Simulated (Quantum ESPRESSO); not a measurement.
# TiRh (P4/mmm) in Quantum ESPRESSO: a series of runs

The runs below take TiRh through band structure, with PBEsol.

Everything below comes from runs of Quantum ESPRESSO 7.5. Logs are shortened: lines on timing, memory, paths and dates and some standing lists are left out, and cuts for length are marked.

## (1) The crystal as given

It takes space group P4/mmm (No. 123, tetragonal). Conventional cell: a = 2.988 Å, b = 2.988 Å, c = 3.350 Å, α = 90.00°, β = 90.00°, γ = 90.00°. Around Rh (site symmetry 4/mmm) lie 8 Ti at 2.70 Å and 4 Rh at 2.99 Å. Ti (site symmetry 4/mmm) is surrounded by 8 Rh at 2.70 Å and 4 Ti at 2.99 Å.

## (2) Band structure, PBEsol

The input, pw.in:

```
&CONTROL
  calculation = 'scf'
  prefix = 'pwscf'
  outdir = './tmp'
  pseudo_dir = './pseudo'
  tprnfor = .true.
  tstress = .true.
  disk_io = 'low'
/
&SYSTEM
  ibrav = 0
  celldm(1) = 8
  nat = 2
  ntyp = 2
  ecutwfc = 88
  nbnd = 22
  occupations = 'smearing'
  smearing = 'fd'
  degauss = 0.00367493
/
&ELECTRONS
  conv_thr = 4d-10
  electron_maxstep = 120
  mixing_beta = 0.5
/
ATOMIC_SPECIES
Rh   102.9055 Rh.upf
Ti    47.8670 Ti.upf
CELL_PARAMETERS alat
  0.7058127075477   0.0000000000000   0.0000000000000
  0.0000000000000   0.7058127075477   0.0000000000000
  0.0000000000000   0.0000000000000   0.7913228146870
ATOMIC_POSITIONS crystal
Rh     0.0000000000    0.0000000000    0.0000000000
Ti     0.5000000000    0.5000000000    0.5000000000
K_POINTS automatic
9 9 8 0 0 0
```

The input, bands.in:

```
&CONTROL
  calculation = 'bands'
  prefix = 'pwscf'
  outdir = './tmp'
  pseudo_dir = './pseudo'
  disk_io = 'low'
  verbosity = 'high'
/
&SYSTEM
  ibrav = 0
  celldm(1) = 8
  nat = 2
  ntyp = 2
  ecutwfc = 88
  nbnd = 22
  occupations = 'smearing'
  smearing = 'fd'
  degauss = 0.00367493
/
&ELECTRONS
  conv_thr = 1d-08
  electron_maxstep = 120
  mixing_beta = 0.5
  diago_full_acc = .true.
  startingwfc = 'random'
/
ATOMIC_SPECIES
Rh   102.9055 Rh.upf
Ti    47.8670 Ti.upf
CELL_PARAMETERS alat
  0.7058127075477   0.0000000000000   0.0000000000000
  0.0000000000000   0.7058127075477   0.0000000000000
  0.0000000000000   0.0000000000000   0.7913228146870
ATOMIC_POSITIONS crystal
Rh     0.0000000000    0.0000000000    0.0000000000
Ti     0.5000000000    0.5000000000    0.5000000000
K_POINTS crystal
60
 0.0000000000  0.0000000000  0.0000000000 1
 0.0000000000  0.1000000000  0.0000000000 1
 0.0000000000  0.2000000000  0.0000000000 1
 0.0000000000  0.3000000000  0.0000000000 1
 0.0000000000  0.4000000000  0.0000000000 1
 0.0000000000  0.5000000000  0.0000000000 1
 0.1000000000  0.5000000000  0.0000000000 1
 0.2000000000  0.5000000000  0.0000000000 1
 0.3000000000  0.5000000000  0.0000000000 1
 0.4000000000  0.5000000000  0.0000000000 1
 0.5000000000  0.5000000000  0.0000000000 1
 0.4375000000  0.4375000000  0.0000000000 1
 0.3750000000  0.3750000000  0.0000000000 1
 0.3125000000  0.3125000000  0.0000000000 1
 0.2500000000  0.2500000000  0.0000000000 1
 0.1875000000  0.1875000000  0.0000000000 1
 0.1250000000  0.1250000000  0.0000000000 1
 0.0625000000  0.0625000000  0.0000000000 1
 0.0000000000  0.0000000000  0.0000000000 1
 0.0000000000  0.0000000000  0.1000000000 1
 0.0000000000  0.0000000000  0.2000000000 1
 0.0000000000  0.0000000000  0.3000000000 1
 0.0000000000  0.0000000000  0.4000000000 1
 0.0000000000  0.0000000000  0.5000000000 1
 0.0000000000  0.0833333333  0.5000000000 1
 0.0000000000  0.1666666667  0.5000000000 1
 0.0000000000  0.2500000000  0.5000000000 1
 0.0000000000  0.3333333333  0.5000000000 1
 0.0000000000  0.4166666667  0.5000000000 1
 0.0000000000  0.5000000000  0.5000000000 1
 0.0833333333  0.5000000000  0.5000000000 1
 0.1666666667  0.5000000000  0.5000000000 1
 0.2500000000  0.5000000000  0.5000000000 1
 0.3333333333  0.5000000000  0.5000000000 1
 0.4166666667  0.5000000000  0.5000000000 1
 0.5000000000  0.5000000000  0.5000000000 1
 0.4500000000  0.4500000000  0.5000000000 1
 0.4000000000  0.4000000000  0.5000000000 1
 0.3500000000  0.3500000000  0.5000000000 1
 0.3000000000  0.3000000000  0.5000000000 1
 0.2500000000  0.2500000000  0.5000000000 1
 0.2000000000  0.2000000000  0.5000000000 1
 0.1500000000  0.1500000000  0.5000000000 1
 0.1000000000  0.1000000000  0.5000000000 1
 0.0500000000  0.0500000000  0.5000000000 1
 0.0000000000  0.0000000000  0.5000000000 1
 0.0000000000  0.5000000000  0.0000000000 1
 0.0000000000  0.5000000000  0.0833333333 1
 0.0000000000  0.5000000000  0.1666666667 1
 0.0000000000  0.5000000000  0.2500000000 1
 0.0000000000  0.5000000000  0.3333333333 1
 0.0000000000  0.5000000000  0.4166666667 1
 0.0000000000  0.5000000000  0.5000000000 1
 0.5000000000  0.5000000000  0.0000000000 1
 0.5000000000  0.5000000000  0.0833333333 1
 0.5000000000  0.5000000000  0.1666666667 1
 0.5000000000  0.5000000000  0.2500000000 1
 0.5000000000  0.5000000000  0.3333333333 1
 0.5000000000  0.5000000000  0.4166666667 1
 0.5000000000  0.5000000000  0.5000000000 1
```

Potentials or basis: PseudoDojo 0.4.1 SR PBEsol standard.

Started as:

```sh
$ OMP_NUM_THREADS=1 mpirun -n 2 pw.x -nk 2 -in pw.in > pw.out
$ OMP_NUM_THREADS=1 mpirun -n 2 pw.x -nk 2 -in bands.in > bands.out
```

pw.out:

```text
This program is part of the open-source Quantum ESPRESSO suite
     for quantum simulation of materials; please cite
[... 6 lines left out ...]
     using ibrav=0 with symmetry is DISCOURAGED, use correct ibrav instead

     K-points division:     npool     =       2
     Subspace diagonalization in iterative solution of the eigenvalue problem:
     a serial algorithm will be used

     G-vector sticks info
     --------------------
     sticks:   dense  smooth     PW     G-vecs:    dense   smooth      PW
     Sum         885     885    261                22521    22521    3633

     Using Slab Decomposition

     bravais-lattice index     =            0
     lattice parameter (alat)  =       8.0000  a.u.
     unit-cell volume          =     201.8378 (a.u.)^3
     number of atoms/cell      =            2
     number of atomic types    =            2
     number of electrons       =        29.00
     number of Kohn-Sham states=           22
     kinetic-energy cutoff     =      88.0000  Ry
     charge density cutoff     =     352.0000  Ry
     scf convergence threshold =      4.0E-10
     mixing beta               =       0.5000
     number of iterations used =            8  plain     mixing
     Exchange-correlation= PBESOL
                           (   1   4  10   8   0   0   0)

     celldm(1)=   8.000000  celldm(2)=   0.000000  celldm(3)=   0.000000
     celldm(4)=   0.000000  celldm(5)=   0.000000  celldm(6)=   0.000000

     crystal axes: (cart. coord. in units of alat)
               a(1) = (   0.705813   0.000000   0.000000 )
               a(2) = (   0.000000   0.705813   0.000000 )
               a(3) = (   0.000000   0.000000   0.791323 )

     reciprocal axes: (cart. coord. in units 2 pi/alat)
               b(1) = (  1.416806  0.000000  0.000000 )
               b(2) = (  0.000000  1.416806  0.000000 )
               b(3) = (  0.000000  0.000000  1.263707 )

     PseudoPot. # 1 for Rh read from file:
     Rh.upf
     Pseudo is Norm-conserving + core correction, Zval = 17.0
     Generated using ONCVPSP code by D. R. Hamann
     Using radial grid of 1568 points,  6 beta functions with:
                l(1) =   0
                l(2) =   0
                l(3) =   1
                l(4) =   1
                l(5) =   2
                l(6) =   2

     PseudoPot. # 2 for Ti read from file:
     Ti.upf
     Pseudo is Norm-conserving + core correction, Zval = 12.0
     Generated using ONCVPSP code by D. R. Hamann
     Using radial grid of 1586 points,  6 beta functions with:
                l(1) =   0
                l(2) =   0
                l(3) =   1
                l(4) =   1
                l(5) =   2
                l(6) =   2

     atomic species   valence    mass     pseudopotential
     Rh               17.00   102.90550     Rh( 1.00)
     Ti               12.00    47.86700     Ti( 1.00)

     16 Sym. Ops., with inversion, found

   Cartesian axes

     site n.     atom                  positions (alat units)
         1        Rh     tau(   1) = (   0.0000000   0.0000000   0.0000000  )
         2        Ti     tau(   2) = (   0.3529064   0.3529064   0.3956614  )

     number of k points=    75  Fermi-Dirac smearing, width (Ry)=  0.0037
                       cart. coord. in units 2pi/alat
        k(    1) = (   0.0000000   0.0000000   0.0000000), wk =   0.0030864
        k(    2) = (   0.0000000   0.0000000   0.1579633), wk =   0.0061728
        k(    3) = (   0.0000000   0.0000000   0.3159267), wk =   0.0061728
        k(    4) = (   0.0000000   0.0000000   0.4738900), wk =   0.0061728
        k(    5) = (   0.0000000   0.0000000  -0.6318534), wk =   0.0030864
        k(    6) = (   0.0000000   0.1574229   0.0000000), wk =   0.0123457
[... 67 lines left out ...]
        k(   74) = (   0.6296918   0.6296918   0.4738900), wk =   0.0246914
        k(   75) = (   0.6296918   0.6296918  -0.6318534), wk =   0.0123457

     Dense  grid:    22521 G-vectors     FFT dimensions: (  36,  36,  40)

     Initial potential from superposition of free atoms

     starting charge      28.9980, renormalised to      29.0000
     Starting wfcs are   20 randomized atomic wfcs +    2 random wfcs

     Self-consistent Calculation

     iteration #  1     ecut=    88.00 Ry     beta= 0.50
     Davidson diagonalization with overlap
     ethr =  1.00E-02,  avg # of iterations =  3.1

     total energy              =    -352.94439911 Ry
     estimated scf accuracy    <       0.43201541 Ry

     iteration #  2     ecut=    88.00 Ry     beta= 0.50
     Davidson diagonalization with overlap
     ethr =  1.49E-03,  avg # of iterations =  2.0

     total energy              =    -352.93285070 Ry
     estimated scf accuracy    <       1.87063814 Ry

     iteration #  3     ecut=    88.00 Ry     beta= 0.50
     Davidson diagonalization with overlap
     ethr =  1.49E-03,  avg # of iterations =  2.0

     total energy              =    -353.14014601 Ry
     estimated scf accuracy    <       0.00739366 Ry

     iteration #  4     ecut=    88.00 Ry     beta= 0.50
     Davidson diagonalization with overlap
     ethr =  2.55E-05,  avg # of iterations =  2.6

     total energy              =    -353.14121591 Ry
     estimated scf accuracy    <       0.00138160 Ry

     iteration #  5     ecut=    88.00 Ry     beta= 0.50
     Davidson diagonalization with overlap
     ethr =  4.76E-06,  avg # of iterations =  2.5

     total energy              =    -353.14133656 Ry
     estimated scf accuracy    <       0.00169482 Ry

     iteration #  6     ecut=    88.00 Ry     beta= 0.50
     Davidson diagonalization with overlap
     ethr =  4.76E-06,  avg # of iterations =  1.1

     total energy              =    -353.14154711 Ry
     estimated scf accuracy    <       0.00007100 Ry

     iteration #  7     ecut=    88.00 Ry     beta= 0.50
     Davidson diagonalization with overlap
     ethr =  2.45E-07,  avg # of iterations =  1.3

     total energy              =    -353.14155452 Ry
     estimated scf accuracy    <       0.00000016 Ry

     iteration #  8     ecut=    88.00 Ry     beta= 0.50
     Davidson diagonalization with overlap
     ethr =  5.67E-10,  avg # of iterations =  2.6

     total energy              =    -353.14155450 Ry
     estimated scf accuracy    <       0.00000042 Ry

     iteration #  9     ecut=    88.00 Ry     beta= 0.50
     Davidson diagonalization with overlap
     ethr =  5.67E-10,  avg # of iterations =  1.8

     total energy              =    -353.14155454 Ry
     estimated scf accuracy    <          3.5E-09 Ry

     iteration # 10     ecut=    88.00 Ry     beta= 0.50
     Davidson diagonalization with overlap
     ethr =  1.19E-11,  avg # of iterations =  2.0

     total energy              =    -353.14155454 Ry
     estimated scf accuracy    <          6.4E-10 Ry

     iteration # 11     ecut=    88.00 Ry     beta= 0.50
     Davidson diagonalization with overlap
     ethr =  2.20E-12,  avg # of iterations =  1.2

     End of self-consistent calculation

          k = 0.0000 0.0000 0.0000 (  2823 PWs)   bands (ev):

   -60.3353 -38.7598 -28.2191 -28.2003 -28.2003 -15.0610 -14.9652 -14.9652
    11.0010  13.2709  13.3837  16.0375  16.0375  16.7094  18.7875  19.6944
    21.0047  21.1152  21.1152  24.9301  28.3140  28.3140

          k = 0.0000 0.0000 0.1580 (  2819 PWs)   bands (ev):

   -60.3350 -38.7593 -28.2229 -28.1996 -28.1996 -15.0780 -14.9656 -14.9656
    11.2600  13.4233  13.4881  16.0545  16.0545  16.7620  18.5848  19.6504
    20.7815  20.7815  20.9187  24.0031  28.9571  28.9571

          k = 0.0000 0.0000 0.3159 (  2819 PWs)   bands (ev):

   -60.3343 -38.7582 -28.2321 -28.1981 -28.1981 -15.1187 -14.9667 -14.9667
    11.9785  13.7740  13.8216  16.1066  16.1066  16.8976  18.0696  19.4114
    20.0878  20.0878  20.7033  22.2423  30.5708  30.5708

          k = 0.0000 0.0000 0.4739 (  2811 PWs)   bands (ev):

   -60.3336 -38.7571 -28.2413 -28.1965 -28.1965 -15.1592 -14.9677 -14.9677
    12.9112  14.1338  14.3068  16.1791  16.1791  17.0487  17.4903  18.6579
    19.4832  19.4832  20.4735  21.0327  32.6661  32.6661

          k = 0.0000 0.0000-0.6319 (  2850 PWs)   bands (ev):

   -60.3334 -38.7567 -28.2451 -28.1959 -28.1959 -15.1758 -14.9682 -14.9682
    13.4034  14.3205  14.5967  16.2173  16.2173  17.1171  17.2155  18.0127
    19.2464  19.2464  20.3729  20.7299  34.4269  34.4270

          k = 0.0000 0.1574 0.0000 (  2827 PWs)   bands (ev):

   -60.3342 -38.7566 -28.2172 -28.2152 -28.1988 -15.0597 -15.0007 -14.9633
    11.2621  13.4070  13.5481  15.9596  16.1102  16.6256  18.8188  19.6070
    20.5351  20.6976  21.0068  25.8052  27.2688  28.9437

          k = 0.0000 0.1574 0.1580 (  2819 PWs)   bands (ev):

   -60.3339 -38.7560 -28.2217 -28.2144 -28.1981 -15.0761 -15.0002 -14.9635
    11.5093  13.5473  13.6573  15.9557  16.0652  16.7052  18.6662  19.5670
    20.2238  20.3509  21.0692  24.7828  27.8828  29.4849

          k = 0.0000 0.1574 0.3159 (  2819 PWs)   bands (ev):

   -60.3332 -38.7547 -28.2315 -28.2135 -28.1966 -15.1150 -14.9996 -14.9640
    12.1900  13.8537  14.0068  15.9539  16.0237  16.8107  18.2746  19.2202
    19.7689  19.8800  20.9248  22.8796  29.3097  30.9237
[... 373 lines left out ...]
          k = 0.6297 0.6297 0.0000 (  2812 PWs)   bands (ev):

   -60.3167 -38.7022 -28.3197 -28.3192 -28.1909 -15.2031 -15.2009 -15.0184
    13.1716  13.5760  14.3835  14.4341  17.6320  18.8148  19.6644  19.8899
    20.3430  21.1557  21.3232  21.6166  27.6927  28.9420

          k = 0.6297 0.6297 0.1580 (  2804 PWs)   bands (ev):

   -60.3165 -38.7012 -28.3187 -28.3183 -28.1964 -15.2044 -15.2027 -15.0323
    13.3161  13.8341  14.4052  14.4511  17.5698  18.4934  19.1804  19.2904
    20.3870  21.1795  22.0756  22.6339  27.6268  28.9010

          k = 0.6297 0.6297 0.3159 (  2796 PWs)   bands (ev):

   -60.3158 -38.6985 -28.3162 -28.3161 -28.2094 -15.2075 -15.2068 -15.0658
    13.6775  14.4542  14.4744  14.6216  17.3094  17.6650  18.5898  18.7620
    20.5010  21.1673  23.5812  24.2389  27.4758  28.8130

          k = 0.6297 0.6297 0.4739 (  2796 PWs)   bands (ev):

   -60.3152 -38.6959 -28.3139 -28.3136 -28.2225 -15.2110 -15.2105 -15.0991
    14.0681  14.5544  14.5786  15.6589  16.8805  17.0075  18.1341  18.3052
    20.6222  21.1764  25.0782  25.9963  27.2952  27.7873

          k = 0.6297 0.6297-0.6319 (  2794 PWs)   bands (ev):

   -60.3150 -38.6948 -28.3130 -28.3126 -28.2278 -15.2127 -15.2117 -15.1128
    14.2579  14.5684  14.6383  16.5127  16.6675  16.7665  17.4677  18.2456
    20.6750  21.1813  26.1749  26.5430  27.5131  27.6732

     the Fermi energy is    18.4572 ev

!    total energy              =    -353.14155454 Ry
     estimated scf accuracy    <          1.3E-12 Ry
     smearing contrib. (-TS)   =      -0.00151720 Ry
     internal energy E=F+TS    =    -353.14003734 Ry

     The total energy is F=E-TS. E is the sum of the following terms:
     one-electron contribution =     -97.91408930 Ry
     hartree contribution      =      64.80644110 Ry
     xc contribution           =     -54.89788369 Ry
     ewald contribution        =    -265.13450545 Ry

     convergence has been achieved in  11 iterations

     Forces acting on atoms (cartesian axes, Ry/au):

     atom    1 type  1   force =     0.00000000    0.00000000    0.00000000
     atom    2 type  2   force =     0.00000000    0.00000000    0.00000000

     Total force =     0.000000     Total SCF correction =     0.000000

     Computing stress (Cartesian axis) and pressure

          total   stress  (Ry/bohr**3)                   (kbar)     P=      -65.59
  -0.00051331   0.00000000   0.00000000          -75.51        0.00        0.00
   0.00000000  -0.00051331   0.00000000            0.00      -75.51        0.00
   0.00000000   0.00000000  -0.00031108            0.00        0.00      -45.76

=------------------------------------------------------------------------------=
   JOB DONE.
=------------------------------------------------------------------------------=
```

Wall time 59 s (2 MPI ranks of Arm Neoverse V1, shared host); peak memory 0.18 GiB.

Results:

- Free energy: -4804.7356 eV
- Pressure: -6.6 GPa
- Band gap on the k mesh: none (metal or under the smearing width)

Levels at the corners of the path, in eV from the Fermi level:
```csv
point,band 12,band 13,band 14,band 15,band 16,band 17,band 18,band 19
Γ,-2.42,-2.42,-1.75,0.33,1.24,2.55,2.66,2.66
X,-3.02,-2.41,-1.66,-0.92,-0.18,0.61,1.16,1.59
M,-4.12,-0.43,0.68,1.37,1.37,1.99,2.81,2.88
Γ,-2.42,-2.42,-1.75,0.33,1.24,2.55,2.66,2.66
Z,-2.24,-2.24,-1.34,-1.24,-0.44,0.79,0.79,1.92
R,-3.12,-1.30,0.10,0.52,0.58,0.78,2.48,2.66
A,-2.03,-1.56,-1.56,-0.98,-0.40,2.26,2.84,8.43
Z,-2.24,-2.24,-1.34,-1.24,-0.44,0.79,0.79,1.92
X,-3.02,-2.41,-1.66,-0.92,-0.18,0.61,1.16,1.59
R,-3.12,-1.30,0.10,0.52,0.58,0.78,2.48,2.66
M,-4.12,-0.43,0.68,1.37,1.37,1.99,2.81,2.88
A,-2.03,-1.56,-1.56,-0.98,-0.40,2.26,2.84,8.43
```

## (3) Band structure, PBEsol, spin-orbit coupling, no magnetisation

Edit pw.in of step 2 so:

```diff
@@ -15,3 +15,3 @@
   ecutwfc = 88
-  nbnd = 22
+  nbnd = 44
   occupations = 'smearing'
@@ -19,2 +19,4 @@
   degauss = 0.00367493
+  noncolin = .true.
+  lspinorb = .true.
 /
```

Edit bands.in of step 2 so:

```diff
@@ -14,3 +14,3 @@
   ecutwfc = 88
-  nbnd = 22
+  nbnd = 44
   occupations = 'smearing'
@@ -18,2 +18,4 @@
   degauss = 0.00367493
+  noncolin = .true.
+  lspinorb = .true.
 /
```

Potentials or basis: PseudoDojo 0.4 FR PBEsol standard.

Started as:

```sh
$ OMP_NUM_THREADS=1 mpirun -n 2 pw.x -nk 2 -in pw.in > pw.out
$ OMP_NUM_THREADS=1 mpirun -n 2 pw.x -nk 2 -in bands.in > bands.out
```

Run time: 4.7 min. Hardware: 2 MPI ranks of Arm Neoverse V1, shared host; peak memory 0.5 GiB.

Results (log left out):

```yaml
Free_energy: -4804.3695 eV
Pressure: -6.3 GPa
Band_gap_on_the_k_mesh: none (metal or under the smearing width)
```

Stress tensor (GPa, compression positive):
```
-7.27  0.00  0.00
 0.00 -7.27  0.00
 0.00  0.00 -4.36
```

Levels at the corners of the path, in eV from the Fermi level:
| point | band 26 | band 27 | band 28 | band 29 | band 30 | band 31 | band 32 | band 33 | band 34 | band 35 |
| --- | --- | --- | --- | --- | --- | --- | --- | --- | --- | --- |
| Γ | -2.37 | -1.74 | -1.74 | 0.33 | 0.33 | 1.24 | 1.24 | 2.54 | 2.54 | 2.63 |
| X | -2.42 | -1.64 | -1.64 | -0.93 | -0.93 | -0.18 | -0.18 | 0.61 | 0.61 | 1.17 |
| M | -0.44 | 0.67 | 0.67 | 1.26 | 1.26 | 1.47 | 1.47 | 1.99 | 1.99 | 2.81 |
| Γ | -2.37 | -1.74 | -1.74 | 0.33 | 0.33 | 1.24 | 1.24 | 2.54 | 2.54 | 2.63 |
| Z | -2.17 | -1.32 | -1.32 | -1.24 | -1.24 | -0.43 | -0.43 | 0.76 | 0.76 | 0.82 |
| R | -1.30 | 0.10 | 0.10 | 0.44 | 0.44 | 0.64 | 0.64 | 0.79 | 0.79 | 2.48 |
| A | -1.62 | -1.50 | -1.50 | -0.98 | -0.98 | -0.40 | -0.40 | 2.26 | 2.26 | 2.85 |
| Z | -2.17 | -1.32 | -1.32 | -1.24 | -1.24 | -0.43 | -0.43 | 0.76 | 0.76 | 0.82 |
| X | -2.42 | -1.64 | -1.64 | -0.93 | -0.93 | -0.18 | -0.18 | 0.61 | 0.61 | 1.17 |
| R | -1.30 | 0.10 | 0.10 | 0.44 | 0.44 | 0.64 | 0.64 | 0.79 | 0.79 | 2.48 |
| M | -0.44 | 0.67 | 0.67 | 1.26 | 1.26 | 1.47 | 1.47 | 1.99 | 1.99 | 2.81 |
| A | -1.62 | -1.50 | -1.50 | -0.98 | -0.98 | -0.40 | -0.40 | 2.26 | 2.26 | 2.85 |
